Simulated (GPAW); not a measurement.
Set up this calculation in GPAW 26.7.0, as an ASE script.

* Task: equation of state
* Functional: r2SCAN
* Potentials or basis: GPAW PAW data sets (gpaw-data 1.2.1)
* Cutoff: 600 eV
* Basis: pw
* k mesh: 8 × 8 × 5
* Occupations: fermi-dirac, width 0.05 eV
* Spin: no spin polarisation
* Maxiter: 150
* Eos scales: [0.94, 0.96, 0.98, 1.0, 1.02, 1.04, 1.06]

TiAu:

```xyz
2
Lattice="2.9865 0.0000 0.0000 -1.4932 2.5864 0.0000 0.0000 0.0000 4.5540" Properties=species:S:1:pos:R:3 pbc="T T T"
Au    0.0000    1.7242    2.2770
Ti    0.0000    0.0000    0.0000
```

Measurements of this composition are mostly on another form, of space group No. 51.

The input as run:

run.py

```python
from ase import Atoms
from ase.eos import EquationOfState
from ase.io import Trajectory
from ase.units import GPa
from gpaw import GPAW, PW

atoms = Atoms(['Au', 'Ti'],
              cell=[[2.9864759274, 0.0, 0.0],
                    [-1.4932379637, 2.5863640209, 0.0],
                    [0.0, 0.0, 4.554018]],
              scaled_positions=[[0.3333333333, 0.6666666667, 0.5],
                                [0.0, 0.0, 0.0]],
              pbc=True)

traj = Trajectory('eos.traj', 'w')
volumes, energies = [], []
for x in [0.94, 0.96, 0.98, 1.0, 1.02, 1.04, 1.06]:
    a = atoms.copy()
    a.set_cell(atoms.cell * x**(1 / 3), scale_atoms=True)
    calc = GPAW(mode=PW(600),
                xc='MGGA_X_R2SCAN+MGGA_C_R2SCAN',
                kpts={'size': (8, 8, 5), 'gamma': True},
                occupations={'name': 'fermi-dirac', 'width': 0.05},
                nbands=24,
                convergence={'density': 1e-05, 'energy': 1e-05},
                maxiter=150,
                txt=f'eos-{x:.2f}.txt')
    a.calc = calc
    energies.append(a.get_potential_energy(force_consistent=True))
    volumes.append(a.get_volume())
    p = -a.get_stress()[:3].mean() / GPa
    calc.write(f'eos-{x:.2f}.gpw')
    traj.write(a)
    print(f'{x:.2f} {volumes[-1]:10.4f} A^3 {energies[-1]:14.6f} eV {p:9.3f} GPa', flush=True)

v0, e0, B = EquationOfState(volumes, energies, eos='birchmurnaghan').fit()
print(f'V0 = {v0:.4f} A^3, E0 = {e0:.6f} eV, B0 = {B / GPa:.2f} GPa')
```

Potentials or basis: GPAW PAW data sets (gpaw-data 1.2.1), pw.

Launch:

```bash
$ OMP_NUM_THREADS=1 python run.py
```

Results of the run:

```
Equilibrium volume                        : 17.29 Å³/atom (rough: see the caveat)
Bulk modulus at fixed shape and positions : 139 GPa (rough)
```

Caveat: with these Cu and Au data sets, volumes or pressures lay over 1.5 % or 2 GPa off other programs in two to four cells of ten; the cell was scaled at fixed shape and fractional positions, which overstates the stiffness of a crystal with free parameters, most of all of layers and chains; the PAW data sets were made with another functional, which shifts forces and pressure a little.

Run time: 5 min on 1 thread of Intel(R) Xeon(R) 6975P-C (Granite Rapids), with other jobs on the host, peak memory 1.1 GiB.
